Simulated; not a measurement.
Input and command of a calculation (plane waves; scalar-relativistic PAW potentials unless the input names others):

```yaml
crystal:
  lattice:
    - [0.0, 4.0338959866, 4.0338959866]
    - [4.0338959866, 0.0, 4.0338959866]
    - [4.0338959866, 4.0338959866, 0.0]
  atoms:
    - { symbol: Mg, position: [0.5, 0.5, 0.5] }
    - { symbol: Zr, position: [0.0, 0.0, 0.0] }
    - { symbol: F, position: [0.7491282634, 0.2508717366, 0.2508717366] }
    - { symbol: F, position: [0.2508717366, 0.7491282634, 0.7491282634] }
    - { symbol: F, position: [0.2508717366, 0.7491282634, 0.2508717366] }
    - { symbol: F, position: [0.7491282634, 0.2508717366, 0.7491282634] }
    - { symbol: F, position: [0.2508717366, 0.2508717366, 0.7491282634] }
    - { symbol: F, position: [0.7491282634, 0.7491282634, 0.2508717366] }
basis:
  ecutwfc: 420
kpoints:
  mp_grid: { grid: [6, 6, 6] }
hamiltonian:
  xc: pbe
scf:
  occupations: { method: gaussian, width: 0.05 }
  eigensolver: { kind: davidson }
output:
  forces: true
  eigenvalues: true
  stress: true
```

```bash
dft run input.yaml --threads 2 --pin off --max-ram 5120MiB --backend cpu --events-out ev --progress --plain --runs-dir out
```

Abridged log:
```
Basis set: ecut = 420 eV, 2637 PW (Γ), exchange–correlation on 80×80×80 points (8 copies of the dense FFT grid, shifted against one another)
Bands: 40, of which v1, the nominal top of the filled ones, is band 32 counted from 1 (31 counted from 0)
Symmetry: 48 space group operations
k-points: 16 of 216
SCF iter   1: F=—  HF=-10970.774339 eV  |F-HF|=—  |Δ(HF+E_count)|=         —  Δρ=7.44e-4  dr2=2.31e-4  ethr=1.77e-3  ⟨swp⟩=11.1  Hψ=2954  notcnv=0
SCF iter   2: F=—  HF=-10970.775050 eV  |F-HF|=—  |Δ(HF+E_count)|=   7.11e-4  Δρ=3.49e-4  dr2=6.09e-5  ethr=3.61e-7  ⟨swp⟩=4.9  Hψ=2146  notcnv=0  defer=5
SCF iter   3: F=—  HF=-10970.775393 eV  |F-HF|=—  |Δ(HF+E_count)|=   3.43e-4  Δρ=1.33e-4  dr2=1.57e-5  ethr=9.52e-8  ⟨swp⟩=3.0  Hψ=1360  notcnv=0
automatic band count: iteration 3 solves 39 bands in place of 40: the levels show a gap, and the empty bands left out lie too high to hold charge; the band table lists the bands solved (type scf.n_extra_bands for more)
SCF iter   4: F=—  HF=-10970.775406 eV  |F-HF|=—  |Δ(HF+E_count)|=   1.24e-5  Δρ=3.72e-5  dr2=1.88e-6  ethr=2.45e-8  ⟨swp⟩=3.0  Hψ=1419  notcnv=0
SCF iter   5: F=—  HF=-10970.775405 eV  |F-HF|=—  |Δ(HF+E_count)|=   5.93e-7  Δρ=1.63e-5  dr2=2.42e-7  ethr=2.94e-9  ⟨swp⟩=3.0  Hψ=1250  notcnv=0
SCF iter   6: F=-10970.775405 eV  HF=-10970.775405 eV  |F-HF|=2.84e-8  |Δ(HF+E_count)|=   1.13e-7  Δρ=3.73e-6  dr2=1.19e-8  ethr=1.87e-11  ⟨swp⟩=2.8  Hψ=2696  notcnv=0
SCF 1 converged in 6 iterations: F = -10970.775405 eV  dr2 = 1.19e-8
  Residual-converged pass: ⟨swp⟩=2.3  Hψ=1134  notcnv=0  max |occ|·‖R‖ = 6.3e-6 eV (tolerance 6.7e-6 eV) dr2=1.21e-8  dr2_onsite=4.09e-9  max |Δocc| = 0.0e0
SCF converged after 6 iterations
Free energy (F): -10970.775405 eV
Harris-Foulkes:  -10970.775405 eV  (|F-HF|=2.84e-8)
Internal energy: -10970.775405 eV  (E = F + TS)
E sigma→0 (E₀):  -10970.775405 eV
Fermi energy:    2.928479 eV
--- Forces (eV/Å), atoms counted from 1 ---
  atom   1  Mg     0.00000000     0.00000000     0.00000000
  atom   2  Zr     0.00000000     0.00000000     0.00000000
  atom   3  F     -0.00017198     0.00000000     0.00000000
  atom   4  F      0.00017198     0.00000000     0.00000000
  atom   5  F      0.00000000    -0.00017198     0.00000000
  atom   6  F      0.00000000     0.00017198     0.00000000
  atom   7  F      0.00000000     0.00000000    -0.00017198
  atom   8  F      0.00000000     0.00000000     0.00017198
--- Stress (GPa, compression-positive) ---
        0.036028       0.000000       0.000000
        0.000000       0.036028       0.000000
        0.000000       0.000000       0.036028
  P = ⅓ Tr σ = 0.0360 GPa (0.360 kbar)
```

Apart from outputs and empty bands, the input differs from a reference run on usual settings in scf.eigensolver.kind: not typed → "davidson". The reference, at the same geometry, gave pressure 0.04 GPa, largest force 0.000 eV/Å, gap on the mesh 6.82 eV. This run converged in 6 SCF iterations (reference: 6) with an energy at zero smearing within 0.01 meV/atom of the reference's, pressure 0.04 GPa, largest force 0.000 eV/Å, gap on the mesh 6.82 eV.

Time: 5.5 s on 2 threads of Arm Neoverse N1, on a shared host, peak memory 0.42 GiB.